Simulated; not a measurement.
## Li2Se with an Se vacancy: Gradients around a point defect

Defect: an Se vacancy, cell charge +2, 23 atoms; a supercell of Li2Se (antifluorite type, Fm-3m) built from a Materials Project structure (computed, not necessarily an observed phase), with the ions relaxed around the defect (PBE).

Space group Fm-3m (No. 225); a = 11.9042 Å.

| site | Wyckoff | site symmetry | x | y | z |
| --- | --- | --- | --- | --- | --- |
| Li1 | 32f | .3m | 0.3797 | 0.3797 | 0.3797 |
| Li4 | 32f | .3m | 0.8567 | 0.6433 | 0.6433 |
| Se17 | 24d | m.mm | 0.2500 | 0.2500 | 0.0000 |
| Se23 | 4b | m-3m | 0.5000 | 0.5000 | 0.5000 |

One atom of each set is listed; the run and its k-mesh use a cell of 23 atoms with edges of 8.42, 8.42, 8.42 Å.

The vacancy sits at fractional position (0.0000, 0.0000, 0.0000).

All values are calculated (DFT, PBE, plane waves and PAW, scalar-relativistic, 420 eV cutoff, Γ-centred 3×3×3 k-points, Fermi–Dirac smearing 0.01 eV, cell charge +2), not measured.

C_Q = eQV_zz/h, which is 24.18 MHz for Q = 1 b and V_zz = 10²¹ V/m²; η = (V_xx − V_yy)/V_zz.

Moments used: Q(7Li) = -40.10 mb. A dash for C_Q marks nuclei without such a moment.

Question: List the sites by distance from the defect with their parameters.

Answer: The run is not spin-polarised.

```
site  atoms alike  distance (Å)  V_zz (10²¹ V/m²)     η  C_Q (MHz)
 Li4            8          2.96              0.26  0.00     -0.250
Se17            6          4.21             -1.96  0.74          –
 Li1            8          4.95            -0.028  0.00      0.027
Se23            1          5.95              0.00     –          –
```

In the pure host every site is cubic and has no gradient, so all of these come from the defect and its images; values under about 0.05 can also be noise of the relaxation.

The defect repeats with the cell of 23 atoms, so it feels its images. Se17, Li1 and Se23 lie about as near to a second image as to the first, so V_zz and η there (zeros too) aren't those beside a lone defect. A uniform background compensates the cell's charge. With these PAW files V_zz is typically within 2 to 3 % of all-electron values, but misses above 10 % occur on Li. The cell keeps the host's lattice, and with the defect in it the PBE pressure is 6 GPa (in a charged cell this depends on the convention for the mean potential).

Run time: a run of the calculation behind this (23 atoms in its input) took 49 s of wall time on one thread of Arm Neoverse V1. Command: `dft run input.yaml --threads 1 --pin off --max-ram 2560MiB --backend cpu --events-out ev --progress --plain --runs-dir out`. The machine was shared with other jobs. The program was a development build.
